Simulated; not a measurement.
## SiRu: do energies and stresses tell the same story?

The calculation used an electronic-structure code, DFT r2SCAN, scalar-relativistic, plane waves, PAW.

Plane waves to 500 eV, a k mesh through Γ of 14×14×14 on the computed 2-atom cell and Gaussian smearing (0.10 eV); no spin polarisation.

Relaxed cell: Pm-3m, a = 2.913 Å, b = 2.913 Å, c = 2.913 Å, α = 90.00°, β = 90.00°, γ = 90.00°, 2 atoms in the primitive cell. Whether it is the stable form of this composition wasn't checked.

Energies at zero smearing and pressures from the stress tensor, at volumes with shape and atoms relaxed:
| V (Å³/atom) | E − E(first) (meV/atom) | P (GPa) |
| --- | --- | --- |
| 11.618 | 0.00 | 20.16 |
| 11.989 | -33.66 | 9.22 |
| 12.360 | -43.96 | 0.00 |
| 12.731 | -34.69 | -7.74 |
| 13.101 | -9.03 | -14.22 |

Q: Check P = −dE/dV between neighbouring volumes, and get the bulk modulus from the pressures alone.

A: With 1 eV/Å³ = 160.2 GPa:
```json
{"middle V (Å³/atom)": "11.804", "−ΔE/ΔV (GPa)": "14.545", "mean P (GPa)": "14.693"}
{"middle V (Å³/atom)": "12.174", "−ΔE/ΔV (GPa)": "4.449", "mean P (GPa)": "4.610"}
{"middle V (Å³/atom)": "12.545", "−ΔE/ΔV (GPa)": "-4.002", "mean P (GPa)": "-3.873"}
{"middle V (Å³/atom)": "12.916", "−ΔE/ΔV (GPa)": "-11.090", "mean P (GPa)": "-10.983"}
```

The two differ by 0.16 GPa at most. The mean of two end pressures misses the average over a step by about ΔV² P″/12, up to 0.15 GPa here; with that taken off 0.03 GPa remains. The stress is the derivative of the free energy, not of the energy at zero smearing, and with free energies 0.00 GPa remains. Around V = 12.360 Å³/atom, the two neighbours give B = −V ΔP/ΔV = 12.360 × 16.97 / 0.742 = 282.8 GPa, against B0 = 281.2 GPa from the Birch–Murnaghan fit of the energies.

Wall-clock times with 2 atoms in the input, where recorded: r2SCAN single point (5 runs), 3.3 to 22 s each; r2SCAN cell relaxation, 14 s. They ran on one thread of Intel Xeon Platinum 8488C (Sapphire Rapids). Launch command: `dft run input.yaml --threads 1 --pin off --max-ram 2560MiB --backend cpu --events-out ev --progress --plain --runs-dir out`. This isn't a like-for-like benchmark. The hosts were shared with other jobs. The program was a development build.
